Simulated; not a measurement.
CsCaF3:

```
CELL_PARAMETERS angstrom
4.52053 0.00000 0.00000
0.00000 4.52053 0.00000
0.00000 0.00000 4.52053
ATOMIC_POSITIONS crystal
Cs 0.00000 0.00000 0.00000
Ca 0.50000 0.50000 0.50000
F 0.50000 0.50000 0.00000
F 0.50000 0.00000 0.50000
F 0.00000 0.50000 0.50000
```

The cell comes from a database or a generator and needn't be the stable form of this composition.

Base run:

| Property | Result |
| --- | --- |
| Program | unnamed code |
| Functional | PBEsol |
| Potentials or basis | all-electron LAPW, scalar-relativistic |
| Cutoff | 262 eV (chosen from the basis error) |
| Basis error allowed | 0.002 eV/atom |
| k mesh | 6 × 6 × 6 |
| Occupations | fermi-dirac, width 0.05 eV |
| Spin | no spin polarisation |

Its results: band gap on the k mesh 6.97 eV, indirect (least direct gap 7.00 eV); pressure -0.9 GPa.

Problem. The run is repeated on the same cell with these changes: functional from PBEsol to LDA. What comes out?

Solution. Band gap on the k mesh 6.82 eV, indirect (least direct gap 6.84 eV); pressure -4.1 GPa.

LDA binds more tightly than PBEsol, so the same cell stands under less pressure.

Caveats: spin-orbit coupling is left out, which moves the levels of the heavy elements.

Wall time of the runs with 5 atoms in the input: LDA band structure, 8.6 s; PBEsol band structure, 9.1 s. They ran on 4 threads of Intel Xeon Platinum 8259CL (Skylake/Cascade Lake). This isn't a like-for-like benchmark. The hosts were shared, so the times are rough. The program was a development build.
